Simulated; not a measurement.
## K2S under changes of volume

One of the cells (33.959 Å³/atom); the others are scaled copies at fixed shape and fractional positions:

```
K S
1.0
     0.00000    3.70694    3.70694
     3.70694    0.00000    3.70694
     3.70694    3.70694    0.00000
K S
2 1
Direct
  0.25000 0.25000 0.25000
  0.75000 0.75000 0.75000
  0.00000 0.00000 0.00000
```

The cell is a database's computed one.

```yaml
Program: an electronic-structure code
Functional: LDA
Potentials_or_basis: built-in PAW
Cutoff: "420 eV (not typed: the program's choice for these potentials)"
k_mesh: 6 × 6 × 6
Occupations: fermi-dirac, width 0.05 eV
Spin: no spin polarisation
```

| volume (Å³/atom) | energy over the lowest point (meV/atom) | pressure (GPa) | gap on the mesh (eV) |
| --- | --- | --- | --- |
| 31.921 | 0.00 | -0.7 | 2.24 |
| 32.601 | 3.69 | -1.1 | 2.19 |
| 33.280 | 9.03 | -1.4 | 2.14 |
| 33.959 | 15.82 | -1.8 | 2.10 |
| 34.638 | 23.92 | -2.0 | 2.05 |
| 35.317 | 33.16 | -2.3 | 2.01 |
| 35.997 | ? | ? | ? |

**Question.** What does the run at 35.997 Å³/atom give?

**Answer.** Energy over the lowest point 43.41 meV/atom; pressure -2.5 GPa; gap on the mesh 1.97 eV.

Worked out: A Birch-Murnaghan fit of order 3 (a polynomial in V^(-2/3)) to the other rows has its minimum at 30.98 Å³/atom, just outside them, with B0 = V·E''(V) = 24 GPa and B' = 4.5. It gives 43.44 meV/atom at 35.997 Å³/atom, against the run's 43.41, and -dE/dV = -2.5 GPa, against -2.5. A straight line through the other rows of the gap, of slope -2.28 eV per unit of ln V, extrapolates to 1.96 eV, against the run's 1.97.

Energies are extrapolated to zero smearing.

Caveats: the PAW data sets come from PBE, with cores solved anew for the run's functional, which leaves a small shift of forces and pressure.

A mesh can miss the band edges.

Timing: 7 timed runs behind this (LDA single point; inputs of 3 atoms) took 0.68 to 1.3 s of wall time each (median 0.81 s), on 2 threads of Arm Neoverse V2. Launch command: `dft run input.yaml --threads 2 --pin off --max-ram 5632MiB --backend cpu --events-out ev --progress --plain --runs-dir out`. The hosts were shared, so the times are rough. The program was a development build.
